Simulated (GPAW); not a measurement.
VO2:

```
V O
1.0
     2.51207   -1.53360    0.00000
     2.51207    1.53360    0.00000
    -1.55291    0.00000    4.80323
V O
1 2
Direct
  0.00000 0.00000 0.00000
  0.26167 0.26167 0.79892
  0.73833 0.73833 0.20108
```

The cell comes from a database or a generator and needn't be the stable form of this composition.

Base run:

| Item | Value |
| --- | --- |
| Program | GPAW 26.7.0 |
| Functional | PBEsol |
| Potentials or basis | PAW data sets generated in the run's folder for this functional |
| Cutoff | 600 eV |
| Basis | pw |
| k mesh | 8 × 8 × 5 |
| Occupations | fermi-dirac, width 0.05 eV |
| Spin | collinear spin, ferromagnetic start |
| Starting moments | [3.0, 0.0, 0.0] μB |

Its results: band gap on the k mesh none (metal or under the smearing width); pressure -15.9 GPa; net moment 1.00 μB per cell; site moments V +1.01; O -0.03 μB; largest force 0.654 eV/Å.

Task: The run is repeated on the same cell with these changes: functional from PBEsol to LDA; potentials or basis from PAW data sets generated in the run's folder for this functional to the program's PAW data sets (release 1.2.1) made for this functional. What comes out?

Result: Band gap on the k mesh none (metal or under the smearing width); pressure -23.0 GPa; net moment 1.00 μB per cell; site moments V +0.98; O -0.02 μB; largest force 1.066 eV/Å.

Caveats: the cutoff is short for stress and forces, so pressures can be off by a GPa or more; so large a pressure means that the cell lies far from this level's equilibrium, or that cutoff or potentials fall short; semilocal functionals often make such compounds metallic where correlation or magnetic order opens a gap, which also shifts bond lengths.

Wall time of the runs with 3 atoms in the input: PBEsol single point, 1.9 min; LDA single point, 1.9 min. They ran on one thread of Arm Neoverse V2. This isn't a like-for-like benchmark. The hosts were shared with other jobs.
